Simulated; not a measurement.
A relaxation computed with an electronic-structure code, from input to last step.

```yaml
crystal:
  lattice:
    - [1.9858203281, 1.146513901, 6.5480037383]
    - [-1.9858203281, 1.146513901, 6.5480037383]
    - [0.0, -2.2930278019, 6.5480037383]
  atoms:
    - { symbol: Te, position: [0.6005213526, 0.6005213526, 0.6005213526] }
    - { symbol: Te, position: [0.3994786474, 0.3994786474, 0.3994786474] }
    - { symbol: Pt, position: [0.8707139631, 0.8707139631, 0.8707139631] }
    - { symbol: Pt, position: [0.1292860369, 0.1292860369, 0.1292860369] }
basis:
  ecutwfc: 420
kpoints:
  mp_grid: { grid: [12, 12, 12] }
hamiltonian:
  xc: pbe
scf:
  occupations: { method: gaussian, width: 0.1 }
output:
  forces: true
  stress: true
  eigenvalues: true
relax:
  adjacent_minimum: "off"
  f_tol: 0.005
  max_steps: 50
  cell: { stress_tol: 0.05 }
```

```bash
dft run input.yaml --threads 1 --pin off --max-ram 2560MiB --backend cpu --events-out ev --progress --plain --runs-dir out
```

Method: DFT PBE, scalar-relativistic, plane waves, PAW.

Of 8 frames 8 are shown, positions in Å and forces in eV/Å; the SCF threshold varies from step to step. Steps run on the plane waves of an earlier cell, with a Pulay correction in the pressure. The basis is chosen afresh for the last frame, the zero of the energies, and at times for earlier ones too; energy and pressure step there, also at an unchanged geometry.

```xyz
4
Lattice="1.9858 1.1465 6.5480 -1.9858 1.1465 6.5480 0.0000 -2.2930 6.5480" Properties=species:S:1:pos:R:3:forces:R:3 pbc="T T T" step=1 free_energy_over_end_meV_per_atom=18.25 pressure_GPa=4.24
Te    0.0000    0.0000   11.7966    0.0000    0.0000   -0.0071
Te    0.0000    0.0000    7.8474    0.0000    0.0000    0.0071
Pt    0.0000    0.0000   17.1043    0.0000    0.0000   -0.0155
Pt    0.0000    0.0000    2.5397    0.0000    0.0000    0.0155
4
Lattice="2.0476 1.1822 6.8735 -2.0476 1.1822 6.8735 0.0000 -2.3644 6.8735" Properties=species:S:1:pos:R:3:forces:R:3 pbc="T T T" step=2 free_energy_over_end_meV_per_atom=11.38 pressure_GPa=-2.33
Te    0.0000    0.0000   12.2243    0.0000    0.0000    0.0662
Te    0.0000    0.0000    8.3962    0.0000    0.0000   -0.0662
Pt    0.0000    0.0000   17.9117    0.0000    0.0000   -0.0562
Pt    0.0000    0.0000    2.7088    0.0000    0.0000    0.0562
4
Lattice="2.0183 1.1653 6.8205 -2.0183 1.1653 6.8205 0.0000 -2.3305 6.8205" Properties=species:S:1:pos:R:3:forces:R:3 pbc="T T T" step=3 free_energy_over_end_meV_per_atom=1.11 pressure_GPa=-0.25
Te    0.0000    0.0000   12.1821    0.0000    0.0000    0.0681
Te    0.0000    0.0000    8.2794    0.0000    0.0000   -0.0681
Pt    0.0000    0.0000   17.7854    0.0000    0.0000   -0.0209
Pt    0.0000    0.0000    2.6762    0.0000    0.0000    0.0209
4
Lattice="2.0094 1.1601 6.8141 -2.0094 1.1601 6.8141 0.0000 -2.3202 6.8141" Properties=species:S:1:pos:R:3:forces:R:3 pbc="T T T" step=4 free_energy_over_end_meV_per_atom=0.57 pressure_GPa=-0.06
Te    0.0000    0.0000   12.1973    0.0000    0.0000   -0.0146
Te    0.0000    0.0000    8.2451    0.0000    0.0000    0.0146
Pt    0.0000    0.0000   17.7799    0.0000    0.0000   -0.0688
Pt    0.0000    0.0000    2.6624    0.0000    0.0000    0.0688
4
Lattice="2.0088 1.1598 6.8314 -2.0088 1.1598 6.8314 0.0000 -2.3195 6.8314" Properties=species:S:1:pos:R:3:forces:R:3 pbc="T T T" step=5 free_energy_over_end_meV_per_atom=0.41 pressure_GPa=0.13
Te    0.0000    0.0000   12.2188    0.0000    0.0000    0.0232
Te    0.0000    0.0000    8.2754    0.0000    0.0000   -0.0232
Pt    0.0000    0.0000   17.8186    0.0000    0.0000   -0.0234
Pt    0.0000    0.0000    2.6757    0.0000    0.0000    0.0234
4
Lattice="2.0085 1.1596 6.8448 -2.0085 1.1596 6.8448 0.0000 -2.3192 6.8448" Properties=species:S:1:pos:R:3:forces:R:3 pbc="T T T" step=6 free_energy_over_end_meV_per_atom=0.39 pressure_GPa=-0.01
Te    0.0000    0.0000   12.2428    0.0000    0.0000   -0.0047
Te    0.0000    0.0000    8.2917    0.0000    0.0000    0.0047
Pt    0.0000    0.0000   17.8512    0.0000    0.0000    0.0060
Pt    0.0000    0.0000    2.6833    0.0000    0.0000   -0.0060
4
Lattice="2.0083 1.1595 6.8472 -2.0083 1.1595 6.8472 0.0000 -2.3190 6.8472" Properties=species:S:1:pos:R:3:forces:R:3 pbc="T T T" step=7 free_energy_over_end_meV_per_atom=0.39 pressure_GPa=0.00
Te    0.0000    0.0000   12.2464    0.0000    0.0000   -0.0004
Te    0.0000    0.0000    8.2952    0.0000    0.0000    0.0004
Pt    0.0000    0.0000   17.8576    0.0000    0.0000    0.0007
Pt    0.0000    0.0000    2.6840    0.0000    0.0000   -0.0007
4
Lattice="2.0083 1.1595 6.8472 -2.0083 1.1595 6.8472 0.0000 -2.3190 6.8472" Properties=species:S:1:pos:R:3:forces:R:3 pbc="T T T" step=8 free_energy_over_end_meV_per_atom=0.00 pressure_GPa=-0.01
Te    0.0000    0.0000   12.2464    0.0000    0.0000   -0.0006
Te    0.0000    0.0000    8.2952    0.0000    0.0000    0.0006
Pt    0.0000    0.0000   17.8576    0.0000    0.0000    0.0005
Pt    0.0000    0.0000    2.6840    0.0000    0.0000   -0.0005
```

Spin–orbit coupling is left out, which can shift energies with elements as heavy as these.

The PBE cell relaxation behind this (4 atoms in its input) took 4.9 min on one thread (processor not recorded). The program was a development build.
